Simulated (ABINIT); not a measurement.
# TiPt in ABINIT: the effect of functional

Crystal: TiPt.

```
Pt Ti
1.0
     3.19200    0.00000    0.00000
     0.00000    3.19200    0.00000
     0.00000    0.00000    3.19200
Pt Ti
1 1
Direct
  0.00000 0.00000 0.00000
  0.50000 0.50000 0.50000
```

Alike in all runs:

```yaml
Program: ABINIT 10.8.3 (patched build)
Task: band structure
Potentials_or_basis: JTH PAW PBE v2.0
Cutoff: 517 eV
k_mesh: 8 × 8 × 8
Occupations: fermi-dirac, width 0.05 eV
Spin: no spin polarisation
```

Problem. One run gave: pressure -5.5 GPa. Which functional did it use?
A. LDA
B. AM05
C. r2SCAN
D. SCAN
E. PBEsol

Solution. C.

```tsv
functional	pressure (GPa)
LDA	-13.1
PBEsol	-8.6
BLYP	5.7
AM05	-9.3
r2SCAN	-5.5
SCAN	-8.1
```

Caveats: the PAW data sets were made with another functional, which shifts forces and pressure a little.

Runs at the PBE level aren't shown here.

Timing: 6 timed runs behind this (inputs of 2 atoms) needed 49 s to 1.8 min of wall time each (median 64 s), on one thread of Intel Xeon 6975P-C (Granite Rapids). The hosts were shared with other jobs, which can slow a run.
